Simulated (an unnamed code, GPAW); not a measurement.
## A script for CdSnF6 (GLLB-SC)

These are simulated results from GPAW 26.7.0, not measurements. The cell began as a measured structure and was relaxed with r2SCAN+rVV10 in plane waves (unnamed code). All runs are without spin polarisation.

Space group R-3 (No. 148), trigonal; conventional cell a = 5.128 Å, c = 14.923 Å, 14.16 Å³ an atom. Cd has 6 F at 2.22 Å; Sn has 6 F at 1.97 Å; F has 1 Sn at 1.97 Å and 1 Cd at 2.22 Å.

GLLB-SC is a model potential. Its fundamental gap is the Kohn-Sham gap plus a derivative discontinuity, which the script evaluates at the band edges among the listed k points. Its total energy isn't variational and serves nothing here.

The script, run.py:

```python
import json
from ase import Atoms
from gpaw import GPAW, PW, FermiDirac

atoms = Atoms(['Cd', 'Sn', 'F', 'F', 'F', 'F', 'F', 'F'],
              cell=[[2.56411905, 1.48039482, 4.97443198], [-2.56411905, 1.48039482, 4.97443198], [0.0, -2.96078965, 4.97443198]],
              scaled_positions=[[0.5, 0.5, 0.5], [0.0, 0.0, 0.0], [0.390115844, 0.76703205, 0.075270351], [0.075270351, 0.390115844, 0.76703205], [0.76703205, 0.075270351, 0.390115844], [0.609884156, 0.23296795, 0.924729649], [0.924729649, 0.609884156, 0.23296795], [0.23296795, 0.924729649, 0.609884156]],
              pbc=True)
calc = GPAW(mode=PW(400), xc='GLLBSC', kpts={'size': (4, 4, 4), 'gamma': True},
            occupations=FermiDirac(0.02), maxiter=100, legacy_gpaw=True, txt='gpaw.txt')
atoms.calc = calc
res = {'energy': atoms.get_potential_energy(force_consistent=True)}
res['electrons'] = calc.get_number_of_electrons()
res['k'] = calc.get_ibz_k_points().tolist()
res['levels'] = [calc.get_eigenvalues(kpt=i).tolist() for i in range(len(res['k']))]
points = [[0.0, 0.0, 0.0], [-0.5, -0.5, -0.5], [-0.5, -0.225711, -0.774289], [-0.225711, 0.225711, -0.5], [0.0, 0.0, -0.5], [0.0, 0.362855, -0.362855], [-0.362855, 0.0, -0.637145], [-0.5, 0.0, -0.5], [0.0, 0.5, 0.5]]
bands = calc.fixed_density(kpts=points, symmetry='off', nbands=round(res['electrons']) // 2 + 6, convergence={'bands': -2}, txt='bands.txt')
res['points'] = [bands.get_eigenvalues(kpt=i).tolist() for i in range(len(points))]
homo, lumo = bands.get_homo_lumo()
potential = calc.hamiltonian.xc.response.calculate_discontinuity_potential(homo, lumo)
res['discontinuity'] = bands.hamiltonian.xc.response.calculate_discontinuity(potential)
json.dump(res, open('results.json', 'w'))
print('free energy (eV):', round(res['energy'], 5))
```

Command: `python run.py`.

The log gpaw.txt, trimmed of paths, versions and times, then the last line on the terminal. An iter line gives the energy in eV and the logarithms of the changes of orbitals (plane waves alone) and density (c: converged):

```
___ ___ ___ _ _ _
 |   |   |_  | | | |

 | | | | | . | | | |

 |__ |  _|___|_____|  26.7.0
 |___|_|

Input parameters:
  kpts: {gamma: True,
         size: (4, 4, 4)}
  maxiter: 100
  mode: {ecut: 400.0,
         name: pw}
  occupations: {fixmagmom: False,
                name: fermi-dirac,
                width: 0.02}
  xc: GLLBSC

System changes: positions, numbers, cell, pbc, initial_charges, initial_magmoms

Initialize ...

species:
  Cd:
    name:    Cadmium
    Z:       48.0
    valence: 12
    core:    36
    charge:  0.0  # [|e|]
    compensation charges:
      type: gauss
      rc: 0.38  # [Å]
      lmax: 2
    cutoffs:
      filter: 2.12  # [Å]
      core: 2.62  # [Å]
    projectors
    | kind |    occ | energy [eV] | rcut [Å] |

    |------|--------|-------------|----------|

    |   5s |  2.000 |      -8.047 |    1.191 |

    |   5p |  0.000 |      -3.235 |    1.228 |

    |   4d | 10.000 |     -14.478 |    1.164 |

    |    s |        |      19.165 |    1.191 |

    |    p |        |      23.976 |    1.228 |

    |    d |        |      12.733 |    1.164 |

    Using partial waves for Cd as LCAO basis

  Sn:
    name:    Tin
    Z:       50.0
    valence: 14
    core:    36
    charge:  0.0  # [|e|]
    compensation charges:
      type: gauss
      rc: 0.38  # [Å]
      lmax: 2
    cutoffs:
      filter: 2.23  # [Å]
      core: 2.35  # [Å]
    projectors
    | kind |    occ | energy [eV] | rcut [Å] |

    |------|--------|-------------|----------|

    |   5s |  2.000 |     -11.581 |    1.201 |

    |   5p |  2.000 |      -5.035 |    1.270 |

    |   4d | 10.000 |     -27.256 |    1.185 |

    |    s |        |      15.630 |    1.201 |

    |    p |        |      22.176 |    1.270 |

    |    d |        |      -0.045 |    1.185 |

    Using partial waves for Sn as LCAO basis

  F:
    name:    Fluorine
    Z:       9.0
    valence: 7
    core:    2
    charge:  0.0  # [|e|]
    compensation charges:
      type: gauss
      rc: 0.20  # [Å]
      lmax: 2
    cutoffs:
      filter: 1.14  # [Å]
      core: 0.74  # [Å]
    projectors
    | kind |    occ | energy [eV] | rcut [Å] |

    |------|--------|-------------|----------|

    |   2s |  2.000 |     -36.122 |    0.635 |

    |   2p |  5.000 |     -16.598 |    0.635 |

    |    s |        |      -8.911 |    0.635 |

    |    p |        |      10.613 |    0.635 |

    |    d |        |       0.000 |    0.635 |

    Using partial waves for F as LCAO basis

Reference energy: -336271.147147  # eV

Spin-paired calculation

Convergence criteria:
 Maximum [total energy] change in last 3 cyles: 0.0005 eV / valence electron
 Maximum integral of absolute [dens]ity change: 0.0001 electrons / valence electron
 Maximum integral of absolute [eigenst]ate change: 4e-08 eV^2 / valence electron
 Maximum number of scf [iter]ations: 100
 (Square brackets indicate name in SCF output, whereas a 'c' in
 the SCF output indicates the quantity has converged.)

Symmetries present (total): 2

  ( 1  0  0)  (-1  0  0)
  ( 0  1  0)  ( 0 -1  0)
  ( 0  0  1)  ( 0  0 -1)

64 k-points: 4 x 4 x 4 Monkhorst-Pack grid + [1/8,1/8,1/8]
36 k-points in the irreducible part of the Brillouin zone
       k-points in crystal coordinates                weights
   0:     0.00000000    0.00000000    0.00000000          1/64
   1:     0.00000000    0.00000000    0.25000000          2/64
   2:     0.00000000    0.00000000    0.50000000          1/64
   3:     0.00000000    0.25000000   -0.25000000          2/64
   4:     0.00000000    0.25000000    0.00000000          2/64
   5:     0.00000000    0.25000000    0.25000000          2/64
   6:     0.00000000    0.25000000    0.50000000          2/64
   7:     0.00000000    0.50000000    0.00000000          1/64
   8:     0.00000000    0.50000000    0.25000000          2/64
   9:     0.00000000    0.50000000    0.50000000          1/64
          ...
  35:     0.50000000    0.50000000    0.50000000          1/64

Wave functions: Plane wave expansion
  Cutoff energy: 400.000 eV
  Number of coefficients (min, max): 2048, 2093
  Pulay-stress correction: 0.000000 eV/Ang^3 (de/decut=0.000000)
  Using FFTW library
  ScaLapack parameters: grid=1x1, blocksize=None
  Wavefunction extrapolation:
    Improved wavefunction reuse through dual PAW basis

Occupation numbers: Fermi-Dirac:
  width: 0.0200  # eV

Eigensolver
   Davidson(niter=2)

Densities:
  Coarse grid: 27*27*27 grid
  Fine grid: 54*54*54 grid
  Total Charge: 0.000000

Density mixing:
  Method: separate
  Backend: msr1
  Linear mixing parameter: 0.05
  old densities: 10
  Width of damping distribution: 1.1
  Damping of long wavelength oscillations: 20

Hamiltonian:
  XC and Coulomb potentials evaluated on a 54*54*54 grid
  Using the GLLBSC Exchange-Correlation functional
  External potential:
    NoExternalPotential

XC parameters: GLLBSC functional being used consists of
  -----------------------------------------------------------------------
  | Weight | Module     | Description                                   |

  -----------------------------------------------------------------------
  |  1.000 | SCREENING  | GGA_X_PBE_SOL with 2 nearest neighbor stencil |

  |  1.000 | RESPONSE   | eps=0.0500 eV                                 |

  |  1.000 | XC         | GGA_C_PBE_SOL with 2 nearest neighbor stencil |

  -----------------------------------------------------------------------

Total number of cores used: 1

Number of atoms: 8
Number of atomic orbitals: 42
Number of bands in calculation: 42
Number of valence electrons: 68
Bands to converge: occupied

... initialized

Initializing position-dependent things.

Density initialized from atomic densities
Creating initial wave functions:
  42 bands from LCAO basis set
Positions:
   0 Cd     0.000000   -0.000000    7.461648    ( 0.0000,  0.0000,  0.0000)
   1 Sn     0.000000    0.000000    0.000000    ( 0.0000,  0.0000,  0.0000)
   2 F     -0.966458    1.490176    6.130581    ( 0.0000,  0.0000,  0.0000)
   3 F     -0.807301   -1.582065    6.130581    ( 0.0000,  0.0000,  0.0000)
   4 F      1.773759    0.091889    6.130581    ( 0.0000,  0.0000,  0.0000)
   5 F      0.966458   -1.490176    8.792715    ( 0.0000,  0.0000,  0.0000)
   6 F      0.807301    1.582065    8.792715    ( 0.0000,  0.0000,  0.0000)
   7 F     -1.773759   -0.091889    8.792715    ( 0.0000,  0.0000,  0.0000)

Unit cell:
           periodic     x           y           z      points  spacing
  1. axis:    yes    2.564119    1.480395    4.974432    27     0.1577
  2. axis:    yes   -2.564119    1.480395    4.974432    27     0.1577
  3. axis:    yes    0.000000   -2.960790    4.974432    27     0.1577

  Lengths:   5.788890   5.788890   5.788890
  Angles:   52.582968  52.582968  52.582968

Effective grid spacing dv^(1/3) = 0.1792

iter:   1   -43.973118
iter:   2   -38.690562   -0.87  -1.04
iter:   3   -31.525835   -0.75  -1.09
iter:   4   -28.396636   -1.27  -1.41
iter:   5   -30.236015   -1.17  -1.57
iter:   6   -28.159974   -2.01  -1.66
iter:   7   -27.360782   -2.18  -2.20
iter:   8   -27.612300   -3.78  -2.32
iter:   9   -27.751472   -3.61  -2.78
iter:  10   -27.749263   -4.67  -3.32
iter:  11   -27.729459c  -5.27  -3.60
iter:  12   -27.728926c  -6.07  -4.17c
iter:  13   -27.730426c  -6.52  -4.49c
iter:  14   -27.731802c  -7.24  -4.59c
iter:  15   -27.731430c  -8.15c -5.11c

Converged after 15 iterations.

Energy contributions relative to reference atoms: (reference = -336271.147147)

Kinetic:        +68.809744
Potential:      -50.260494
External:        +0.000000
XC:             -47.585449
Entropy (-ST):   -0.000000
Local:           +1.304769
SIC:             +0.000000
--------------------------
Free energy:    -27.731430
Extrapolated:   -27.731430

GLLBSC response reference energy: -4.20387 eV (from HOMO)

Showing only first 2 kpts
 Kpt  Band  Eigenvalues  Occupancy
  0    32     -4.21678    2.00000
  0    33     -4.21662    2.00000
  0    34      1.19518    0.00000
  0    35      6.09468    0.00000

  1    32     -4.37202    2.00000
  1    33     -4.31000    2.00000
  1    34      1.95935    0.00000
  1    35      5.27890    0.00000

Fermi level: -2.28616

Gap: 5.398 eV
Transition (v -> c):
  (s=0, k=28, n=33, [0.50, 0.00, 0.50]) -> (s=0, k=0, n=34, [0.00, 0.00, 0.00])
Direct/indirect transitions are different
Direct gap: 5.412 eV
Transition at: (s=0, k=0, n=33, [0.00, 0.00, 0.00])

free energy (eV): -27.73143
```

The gap in the log is over the mesh alone; results.json adds the listed points. GLLB-SC gives a gap of 7.45 eV (5.398 eV Kohn-Sham over the listed points plus 2.054 eV discontinuity). On the same cell, plane-wave PBE (unnamed code, 6×6×6 k points and the special points) gives a gap of 4.10 eV and r2SCAN a gap of 4.87 eV; on shared hosts these took about 12 and 27 core-seconds on the 8-atom cell. Spin-orbit coupling, left out in all these runs, can cut or reorder the gap by tenths of an eV, up to about 1 eV with Pb or Bi.

Spin-orbit coupling is left out.
